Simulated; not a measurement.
Rb$_{2}$CrCl$_{4}$: input and output

Input file of the program:

```yaml
crystal:
  lattice:
    - [0.0, 5.207533, 0.0]
    - [5.207533, 0.0, 0.0]
    - [2.603767, 2.603767, -7.984985]
  atoms:
    - { symbol: Rb, position: [0.362, 0.362, 0.276] }
    - { symbol: Rb, position: [0.638, 0.638, 0.724] }
    - { symbol: Cr, position: [0.0, 0.0, 0.0] }
    - { symbol: Cl, position: [0.6544, 0.1544, 0.6912] }
    - { symbol: Cl, position: [0.1544, 0.6544, 0.6912] }
    - { symbol: Cl, position: [0.3456, 0.8456, 0.3088] }
    - { symbol: Cl, position: [0.8456, 0.3456, 0.3088] }
  symmetry: { tolerance: 0.0003 }
kpoints:
  mp_grid: { grid: [7, 7, 7], shift: [0, 0, 0] }
  band_path:
    path:
      - [0.0, 0.0, 0.0]
      - [0.5, 0.5, 0.5]
      - [0.5, 0.5, 0.25]
      - [0.0, 0.5, 0.0]
      - [0.0, 0.0, 0.0]
      - [0.0, 0.0, -0.5]
      - [0.0, 0.44683499, -0.2765825]
      - [0.0, 0.55316501, 0.2765825]
      - [0.0, 0.0, 0.0]
      - [0.5, 0.5, 0.5]
      - [0.44683499, 0.55316501, 0.5]
    npoints: 6
magnetization:
  spin_polarized: false
scf:
  occupations: { method: fermi_dirac }
  lower_state_search: "off"
  max_iter: 200
hamiltonian:
  pseudopotentials: { kind: paw }
  xc: pbe
basis:
  ecutwfc: 420
  fft_grid_basis: typed
output:
  forces: true
  stress: true
  eigenvalues: true
  bader: true
  populations: true
  elf: true
  write_potential: true
  volumetric_format: npy
  dos:
    e_range: [-12, 8]
    de: 0.05
    projected: { site_lists: { Cl: [Cl], Cr: [Cr], Rb: [Rb] } }
checkpoint:
  read: saved_state
```

The run starts from an earlier solution of this cell. 

Excerpt of what it printed:

```
Pseudopotentials: kind: paw
Pseudopotential: Rb, paw, valence charge 9, recommended cutoff 420 eV (normal), Rb.paw
Pseudopotential: Cr, paw, valence charge 14, recommended cutoff 420 eV (normal), Cr.paw
Pseudopotential: Cl, paw, valence charge 7, recommended cutoff 420 eV (normal), Cl.paw
Functional definition: PBE
  exchange = pbe_x(kappa = kappa, mu = beta*pi^2/3)
  correlation = pbe_c(beta = beta)
Crystal: 7 atoms, lattice volume = 216.540 Å³
Basis set: ecut = 420 eV, 4251 PW (Γ), exchange–correlation on 72×72×120 points (8 copies of the dense FFT grid, shifted against one another)
Bands: 37, of which v1, the nominal top of the filled ones, is band 30 counted from 1 (29 counted from 0)
Symmetry: 16 space group operations
Space group: I4/mmm (ITA 139), of the structure as read, at distance tolerance 1.8e-3 Å
k-points: 40 of 343
Initial density: read from a saved state, or passed on in memory by an earlier SCF of this step, an earlier step, the calling program or the single point that the run made first
Functional: x = pbe(κ = 0.804, μ = 0.2195), c = pbe(β = 0.0667)
Free energy (F): -14227.8667 eV
Harris-Foulkes:  -14227.8667 eV  (|F-HF|=4.43e-9)
Internal energy: -14227.2335 eV  (E = F + TS)
E sigma→0 (E₀):  -14227.5501 eV
Entropy (-TS):   -0.6332 eV (-90.464 meV/atom)
Fermi energy:    2.8628 eV
--- Per-component energies (eV) ---
  E_band       = -579.8587
  E_kinetic    = 1387.6038
  E_local      = -4457.9239  (includes V_loc(G=0)·N_el)
  E_nonlocal   = 551.3190
  E_hartree    = 1592.8014
  E_xc         = -829.2365
  E_vxc        = -939.4924  (∫ρ·V_xc dr)
  E_paw        = -9072.5968  (= ΣΔE_a)
  E_vpaw       = -306.9710  (= ΣTr[D̂ρ^β])
  E_aug_tail   = 0.0007  (compensation charges beyond the density's cutoff)
  E_ewald      = -3399.2013
  E_smearing   = -0.6332  (= −TS)
--- Stress (GPa, compression-positive) ---
       16.6188       0.0000       0.0000
        0.0000      16.6188       0.0000
        0.0000       0.0000      -4.3002
  P = ⅓ Tr σ = 9.6458 GPa (96.458 kbar)
--- Löwdin populations: 7 sites ---
  site symbol       q [e]
     0     Rb      8.2105
     1     Rb      8.2105
     2     Cr     13.1599
     3     Cl      7.5249
     4     Cl      7.5249
     5     Cl      7.5249
     6     Cl      7.5249
  spilling = 0.0053 (of n_electrons = 60.0000)
```

Absolute energies hang on the potentials; compare differences alone.

Origin: a database entry at a rescaled volume. Caveats: no spin polarisation, so a magnetic state may lie lower.

The run behind this (7 atoms in its input) took 73 s of wall time on one thread (processor not recorded). The program was a development build.
